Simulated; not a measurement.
**TePd under changes of volume**

One of the cells (21.171 Å³/atom); the others are scaled copies at fixed shape and fractional positions:

```
CELL_PARAMETERS angstrom
4.15210 0.00000 0.00000
-2.07605 3.59582 0.00000
0.00000 0.00000 5.67190
ATOMIC_POSITIONS crystal
Te 0.66667 0.33333 0.75000
Te 0.33333 0.66667 0.25000
Pd 0.00000 0.00000 0.50000
Pd 0.00000 0.00000 0.00000
```

```yaml
Program: an electronic-structure code
Functional: LDA
Potentials_or_basis: all-electron LAPW, scalar-relativistic
Cutoff: 237 eV (chosen from the basis error)
Basis_error_allowed: 0.002 eV/atom
k_mesh: 7 × 7 × 5
Occupations: fermi-dirac, width 0.05 eV
Spin: no spin polarisation
```

```csv
volume (Å³/atom),energy over the lowest point (meV/atom),pressure (GPa)
19.900,8.21,4.5
20.324,0.43,1.5
20.747,0.00,-1.1
21.171,6.07,-3.4
21.594,17.85,-5.4
22.018,?,?
22.441,55.94,-8.8
```

**Question.** What does the run at 22.018 Å³/atom give?

**Answer.** Energy over the lowest point 34.68 meV/atom; pressure -7.2 GPa.

Worked out: A Birch-Murnaghan fit of order 3 (a polynomial in V^(-2/3)) to the other rows has its minimum at 20.56 Å³/atom with B0 = V·E''(V) = 126 GPa and B' = 5.1 at fixed shape and positions, which overstates the stiffness. It gives 34.69 meV/atom at 22.018 Å³/atom, against the run's 34.68, and -dE/dV = -7.2 GPa, against -7.2.

Energies are extrapolated to zero smearing.

The runs don't all hold the same shells in valence.

Timing: 7 timed runs behind this (LDA single point; inputs of 4 atoms) took 9 to 11 s of wall time each (median 9.4 s), on 2 threads of AMD EPYC 7R43 (Zen 3). Launch command: `dft run input.yaml --threads 2 --pin off --max-ram 8192MiB --backend cpu --events-out ev --progress --plain --runs-dir out`. The hosts were shared with other jobs. The program was a development build.
